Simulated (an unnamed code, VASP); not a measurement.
# Si54BC54 (start site: B_i (void)) in two plane-wave programs

Wanted: the spread between two codes on one cell, functional and k mesh. The cell is taken from a series of runs on this material, whose earlier steps may have relaxed, scaled, displaced or heated it; both programs get it as it stands.

Main program and level: unnamed code; plane waves, with VASP 6.6.1 beside it; r2SCAN.

## (1) Starting point

The cell holds 109 atoms: 54 Si, 54 C and 1 B. Its edges and angles: a = 9.236 Å, b = 9.236 Å, c = 15.108 Å, α = 90.0°, β = 90.0°, γ = 120.0°. It derives from SiC (SiC (P6_3mc)). Nearest the centre at fractional (0.111, 0.222, 0.437): B109 at 0.50 Å, C80 at 1.93 Å, C56 at 1.93 Å, Si29 at 1.96 Å, Si5 at 1.96 Å, C62 at 1.96 Å, Si11 at 1.98 Å, C59 at 2.44 Å.

## (2) the unnamed code: single point, r2SCAN

The unnamed code runs on its PAW soft_1 files.

With cell and atoms fixed, the geometry can't cause a difference; cores, projectors, grids and the points listed under the comparison can.

Input file input.yaml:

```yaml
crystal:
  checkpoint: "../qm1_M2.relax.run"
  host: checkpoint
basis:
  ecutwfc: 500
  xc_grid: 2
hamiltonian:
  xc: r2scan
  pseudopotentials: { kind: paw, paw: { folder: soft_1 } }
kpoints:
  mp_grid: { grid: [2, 2, 2], shift: [0.5, 0.5, 0.5] }
scf:
  occupations: { method: fermi_dirac, width: 0.01 }
  max_iter: 80
output:
  forces: true
  eigenvalues: true
  charged_corrections: { defect_position: [0.111111, 0.222222, 0.437048] }
checkpoint:
  read: "../qm1_M2.relax.run"
  write: "../qm1_M2.point_neutral.run"
  compress: false
  write_wavefunctions: false
  write_every: 100000
magnetization:
  spin_polarized: true
  initial_magnetization: 1
  spin_locking: { lock_magnetization: hard }
```

The run is started by

```
dft run input.yaml --threads 4 --pin off --max-ram 15073MiB --backend cpu --events-out ev --progress --plain --runs-dir out
```

Numbers of over 12 decimals in the logs are rounded to 6 here.

Output:

```text
Warning: This run holds its total moment fixed (magnetization.spin_locking.lock_magnetization: hard) and mixes its density by anderson or broyden (scf.mixing.algorithm, typed or taken by auto). Slabs with a fixed moment have converged under broyden above another state at the same moment, at the default mixing steps and at smaller ones, and under scf.lower_state_search: standard, light or off a state that such a mixer [...]
checkpoint.read: neither the saved density nor the saved orbitals are used: the state is of another total charge, and does not settle where this run's electrons and spins go. The run starts from its atoms. Which states do: the manual's quickstart, A charge series.
crystal.checkpoint: the structure is that of <dir>, a `relax` run, at its step 7: its result, under r2scan at a charge of -1 e; 109 atoms read, 0 with a starting moment; this deck's charge is 0 e; no density is read with it (checkpoint.read); crystal.structure_sha256 for this input is
Engine: dft, aarch64-unknown-linux-gnu
Pseudopotentials: kind: paw
Pseudopotential: Si, paw, valence charge 4, recommended cutoff 500 eV (meta_gga), soft_1/Si.paw
Pseudopotential: C, paw, valence charge 4, recommended cutoff 500 eV (meta_gga), soft_1/C.paw
Pseudopotential: B, paw, valence charge 3, recommended cutoff 500 eV (meta_gga), soft_1/B.paw
Functional definition: r2SCAN
  parameter k0 = 0.174
  parameter k1 = 0.065
  parameter a1 = 4.9479
  exchange = r2scan_x(k0 = k0, k1 = k1, a1 = a1)
  correlation = r2scan_c
Crystal: 109 atoms, lattice volume = 1116.095 Å³
Basis set: ecut = 500 eV, 28399 PW (Γ), exchange–correlation on 144×144×240 points (8 copies of the dense FFT grid, shifted against one another)
Bands: 327, of which v1, the nominal top of the filled ones, is band 218 counted from 1 (217 counted from 0)
Symmetry: 1 space group operations
Space group: P1 (ITA 1), of the structure as read, at distance tolerance 1.0e-4 Å
Magnetic group: BNS 1.1 (UNI 1), of the structure as read, at distance tolerance 1.0e-4 Å
k-points: 4 of 8 (time reversal used)
Non-local potential: Si, projectors of the file, l = 0: 2, l = 1: 2, l = 2: 1
Non-local potential: C, projectors of the file, l = 0: 2, l = 1: 2, l = 2: 1
Non-local potential: B, projectors of the file, l = 0: 2, l = 1: 2, l = 2: 1
PAW form: soft (Blöchl's): semilocal exchange-correlation on the pseudo side does not see the compensation charge
PAW frozen core: Si, regenerated for the run's functional (the file was generated under x = pbe(κ = 0.804, μ = 0.219515), c = pbe(β = 0.066725))
PAW frozen core: C, regenerated for the run's functional (the file was generated under x = pbe(κ = 0.804, μ = 0.219515), c = pbe(β = 0.066725))
PAW frozen core: B, regenerated for the run's functional (the file was generated under x = pbe(κ = 0.804, μ = 0.219515), c = pbe(β = 0.066725))
PAW one-centre angular grid: Si, 302 points (default); XC on 160 Gauss nodes
PAW one-centre angular grid: C, 302 points (default); XC on 219 of its mesh's 2255 points in the sphere
PAW one-centre angular grid: B, 302 points (default); XC on 223 of its mesh's 2233 points in the sphere
Initial density: superposition of atomic densities (chi_scale 0.1, normalization cell)
Starting moments: Σ|m| = 1 μB on 109 of 109 sites
Initial wavefunctions: pseudopotential atomic-orbital guess
Functional: x = r2scan, c = r2scan; τ floored in thin density (d = 2e-4 eV/Å³)
SCF iter   1: F=—  HF=-48354.954336 eV  |F-HF|=—  |Δ(HF+E_count)|=         —  Δρ=7.23e-2 (↑7.18e-2 ↓7.23e-2)  dr2=2.87e2  dr2_τ=7.57e0  dr2_m=4.15e-3  M=1.000 μB ∫|m|=1.000 μB  β_m=1.20  ethr=3.10e-3  ⟨swp⟩=6.0  Hψ=12092  notcnv=0  defer=582
preconditioner: auto → Resta (q_TF=auto, 2.332 Å⁻¹)  ε∞=3.9  [insulator: Δε(μ)=0.128 eV  Ē_g=13.640 eV  σ=0.010 eV  W_gap=1.00  n_scr=244 (ndim 8)  ℏωp=23.2 eV  f_vac=0.000  D(μ)=0.16/eV (n_scr^D=0)  ε∞_Penn≈3.9]
spin=Collinear: Resta preconditioning applied to the charge; magnetization (m = ρ↑ − ρ↓) channel mixes plain (no charge-response kernel on spin).
SCF iter   2: F=—  HF=-48298.278769 eV  |F-HF|=—  |Δ(HF+E_count)|=    5.67e1  Δρ=4.21e-2 (↑4.20e-2 ↓4.21e-2)  dr2=9.48e1  dr2_τ=3.85e-1  dr2_m=2.48e-4  M=1.000 μB ∫|m|=1.044 μB  β_m=1.20  ethr=3.10e-3  ⟨swp⟩=3.0  Hψ=4839  notcnv=0  defer=824  κ⁻¹=1.0e0(r=1)
[...]
k-point 2 ↑: bands = [... 214 lower, 9.2239, 9.4834, 10.5188, 11.8663, 12.3413, 12.4435, 12.4948, 12.8861, ... 105 higher]
  k-point 3 ↓: bands = [... 214 lower, 9.2425, 9.4870, 10.5431, 11.9280, 12.4133, 12.6001, 12.6536, 12.9443, ... 105 higher]
```

It took 7.5 min on 4 threads of Arm Neoverse V2, shared host; peak memory 9.1 GiB.

## (3) VASP: single point, r2SCAN

The same cell, functional, mesh and smearing now go to VASP, with its own data sets.

Lines of VASP's logs that name or quote its potential files are left out.

Input file INCAR:

```
SYSTEM = Si54BC54
PREC = Accurate
ENCUT = 580
EDIFF = 1E-06
NELM = 200
ISMEAR = -1
SIGMA = 0.01
LREAL = Auto
ALGO = Normal
METAGGA = R2SCAN
LASPH = .TRUE.
NBANDS = 293
ISPIN = 2
MAGMOM = 0 0 0 0 0 0 0 0.01 0 0 0 0 0 0 0 0 0 0 0 0 0 0 0 0 0 0.01 0 0 0 0 0 0 0 0 0 0 0 0.01 0 0 0 0 0 0.01 0 0.01 0 0 0 0.01 0 0 0 0 0 0.01 0 0 0 0 0 0 0 0 0 0 -0 0 0 0 0 0 0 0 0 0 0 0 0 0.01 0 -0 0 0 0 -0 0 0 0 -0 0 0 0 0 0 0 -0 0 0 0 0 0.01 0 0 0 -0 0 0 0.02
LORBIT = 11
LWAVE = .FALSE.
LCHARG = .FALSE.
ISIF = 2
ISYM = 0
NUPDOWN = 1
GGA_COMPAT = .FALSE.
LMIXTAU = .TRUE.
```

Input file POSCAR:

```
Si54BC54
1.0
    9.2359949282      0.0000000000      0.0000000000
   -4.6179974641      7.9986062370      0.0000000000
    0.0000000000      0.0000000000     15.1078644027
Si C B
54 54 1
Direct
    0.1120274243      0.2215274440      0.8343086718
    0.2277427149      0.1059173023      0.3274576147
    0.2227023314      0.1106028151      0.6692807552
    0.1103873041      0.2228680362      0.1659116787
    0.0035184490      0.0104055316      0.5027483563
[... 2 atom lines left out ...]
    0.2274470337      0.4597226675      0.3273827851
    0.2228524443      0.4460333761      0.6693998559
[... 1 atom line left out ...]
    0.0040736446      0.3293118201      0.5025259712
[... 2 atom lines left out ...]
    0.2204918532      0.7791953647      0.3327952308
[... 2 atom lines left out ...]
    0.9986426062      0.6673228389      0.5015795317
[... 2 atom lines left out ...]
    0.5541179040      0.1129549226      0.3327865210
[... 2 atom lines left out ...]
    0.3325439153      0.0006070328      0.5020379727
[... 2 atom lines left out ...]
    0.5559009442      0.4463764563      0.3315289564
[... 2 atom lines left out ...]
    0.3226606784      0.3295546350      0.5027267940
[... 5 atom lines left out ...]
    0.3327129893      0.6683272293      0.5021214076
[... 2 atom lines left out ...]
    0.8738718458      0.1061685140      0.3273841555
    0.8873150989      0.1104961052      0.6693347594
[... 1 atom line left out ...]
    0.6650198210      0.0005358563      0.5020748865
[... 2 atom lines left out ...]
    0.8863007027      0.4473974535      0.3315430290
[... 2 atom lines left out ...]
    0.6659150349      0.3344734729      0.5015233319
[... 2 atom lines left out ...]
    0.8870805109      0.7776491007      0.3316484030
[... 2 atom lines left out ...]
    0.6659533958      0.6671840758      0.5015578686
[... 2 atom lines left out ...]
    0.0035917559      0.0115287792      0.3753027906
    0.1112336676      0.2221937279      0.7096497841
    0.2218658595      0.1116668721      0.2064239651
    0.2236858488      0.1093316202      0.5456536024
[... 2 atom lines left out ...]
    0.0032258642      0.3307197712      0.3755790311
[... 1 atom line left out ...]
    0.2215206395      0.4456968426      0.2062853589
    0.2240254671      0.4504146685      0.5460341134
[... 2 atom lines left out ...]
    0.9991239239      0.6690316243      0.3756786950
[... 2 atom lines left out ...]
    0.2215395878      0.7784660276      0.5428182076
[... 2 atom lines left out ...]
    0.3327529627      0.0006599693      0.3760717567
[... 2 atom lines left out ...]
    0.5546140791      0.1114464331      0.5428017207
[... 2 atom lines left out ...]
    0.3217745257      0.3298500992      0.3754234648
[... 1 atom line left out ...]
    0.5543261617      0.4452194170      0.2080845855
    0.5522252138      0.4431235048      0.5424436323
[... 2 atom lines left out ...]
    0.3328254484      0.6711911092      0.3762282819
[... 5 atom lines left out ...]
    0.6624484419      0.0008109560      0.3761756232
[... 1 atom line left out ...]
    0.8876667133      0.1118209669      0.2063434513
    0.8828448781      0.1091232986      0.5459784199
[... 2 atom lines left out ...]
    0.6646144510      0.3344014825      0.3756294824
[... 2 atom lines left out ...]
    0.8891660976      0.4439639758      0.5421764259
[... 2 atom lines left out ...]
    0.6646456045      0.6689095785      0.3757936957
[... 1 atom line left out ...]
    0.8883375662      0.7791680122      0.2081845182
    0.8897954741      0.7807565505      0.5425075488
[... 1 atom line left out ...]
    0.1099260621      0.2233749991      0.4040320690
```

Input file KPOINTS:

```
Points of the shifted mesh
8
Reciprocal
 0.2500000000  0.2500000000  0.2500000000 1
 0.2500000000  0.2500000000  0.7500000000 1
 0.2500000000  0.7500000000  0.2500000000 1
 0.2500000000  0.7500000000  0.7500000000 1
 0.7500000000  0.2500000000  0.2500000000 1
 0.7500000000  0.2500000000  0.7500000000 1
 0.7500000000  0.7500000000  0.2500000000 1
 0.7500000000  0.7500000000  0.7500000000 1
```

Potentials, in the order of the species: Si, C and B (PBE family, release 64).

The run is started by

```
export OMP_NUM_THREADS=3
mpirun -np 1 vasp_std
```

Output:

```text
[banner, memory and clock lines left out]
running    1 mpi-ranks, on    1 nodes
[...]
Offloading initialized ...    1 GPUs detected
[...]
|                                                                             |
|               ----> ADVICE to this user running VASP <----                  |
|                                                                             |
|     You enforced a specific xc type in the INCAR file but a different       |
|     [... a line on the potential file left out ...]
|     I HOPE YOU KNOW WHAT YOU ARE DOING!                                     |
|                                                                             |

 LDA part: xc-table for (None), standard interpolation
 POSCAR, INCAR and KPOINTS ok, starting setup
[...]
entering main loop
       N       E                     dE             d eps       ncg     rms          rms(c)
DAV:   1     0.123953399444E+04    0.12395E+04   -0.21950E+05  9376   0.152E+03
DAV:   2    -0.103732787401E+04   -0.22769E+04   -0.21512E+04 11400   0.258E+02
DAV:   3    -0.120229386211E+04   -0.16497E+03   -0.16304E+03 11416   0.640E+01
DAV:   4    -0.120614712862E+04   -0.38533E+01   -0.38339E+01 11336   0.106E+01
[...]
DAV:  14    -0.104437985104E+04   -0.19125E-04   -0.22284E-05 10704   0.984E-03    0.187E-02
DAV:  15    -0.104437985029E+04    0.74955E-06   -0.11807E-05 11752   0.663E-03    0.922E-03
DAV:  16    -0.104437984994E+04    0.35524E-06   -0.18619E-06  6928   0.282E-03
   1 F= -.10443798E+04 E0= -.10443798E+04  d E =-.142422E-04  mag=     0.9959
```

Hardware: 1 × NVIDIA H100 80GB HBM3 (shared with other runs) with 1 MPI rank × 3 threads of AMD EPYC 7R13 (Zen 3), shared host.

From OUTCAR (step 3):

```text
  energy  without entropy=    -1044.3798356934  energy(sigma->0) =    -1044.37984281

 magnetization (x)
# of ion       s       p       d       tot
------------------------------------------
    1        0.000   0.000   0.000   0.000
    2        0.001   0.003   0.000   0.004
    3        0.000   0.000   0.000   0.000
    4        0.001   0.004   0.000   0.006
    5        0.000  -0.000   0.000  -0.000
    6        0.000   0.002   0.000   0.002
[...]
107        0.000   0.000   0.000   0.000
  108        0.001  -0.001   0.000   0.001
  109        0.007   0.017   0.000   0.023
--------------------------------------------------
tot          0.111   0.126   0.000   0.237
```

The run ends at a pressure of 0.30 GPa, with forces up to 0.34 eV/Å.

## (4) Side by side

Known differences besides the potentials themselves: VASP starts from the moments at which the unnamed code ended; VASP keeps PBE cores, the unnamed code makes them for the functional; the cutoff is 500 eV in the unnamed code and 580 eV in VASP (PREC = Accurate, projectors in real space). Total energies have different zeros and are not compared.

Compared:

| quantity | unnamed code | VASP | difference |
| --- | --- | --- | --- |
| total moment, fixed by the input (μB) | 1.00 | 1.00 | 0.00 |

Forces on 9 of the 109 atoms, those with the largest forces and the largest differences (eV/Å; atoms numbered as in POSCAR):

| atom | unnamed code x, y, z | VASP x, y, z |
| --- | --- | --- |
| Si26 | 0.059, 0.194, 0.177 | 0.063, 0.195, 0.170 |
| Si44 | -0.095, 0.038, 0.275 | -0.096, 0.041, 0.272 |
| C56 | -0.062, 0.090, 0.008 | -0.063, 0.067, 0.008 |
| C62 | 0.190, -0.145, -0.172 | 0.173, -0.136, -0.170 |
| C74 | 0.167, -0.098, -0.165 | 0.168, -0.098, -0.166 |
| C80 | -0.079, 0.016, -0.036 | -0.059, 0.028, -0.034 |
| C86 | 0.152, -0.118, -0.282 | 0.153, -0.116, -0.282 |
| C92 | 0.161, -0.096, -0.273 | 0.160, -0.096, -0.272 |
| C104 | 0.111, -0.083, -0.268 | 0.106, -0.081, -0.261 |

The forces differ by 3.1 meV/Å r.m.s., which is 3.3 % of the r.m.s. force of 0.093 eV/Å (both taken over all components).

## (5) Summary of results

```yaml
r_m_s_force_difference_single_point_r2scan: 3.1 meV/Å
```

**Reading.** The r.m.s. force difference is 3.1 meV/Å (single point, r2SCAN), within the 12 meV/Å picked in this series as the mark of a large difference. The single point, r2SCAN pair compares unlike magnetic states, so its differences don't measure the programs. Such differences can come from data sets, numerical settings and the points named under the comparisons, not from the functional's error against experiment.

[Lines on the potential files, build, host, timing and source positions are cut from VASP's logs without a mark.]

[Logs are printed without paths, hosts, clocks, repeated set-up lines and the standing remarks that a program may print on its own settings, such as how far it seeks lower states.]

[Hosts, paths, dates, database ids (printed as entryN), source tags and the programs' standing remarks are cut or masked in the printed files.]

[VASP runs that did not converge can be left out without a line of their own.]
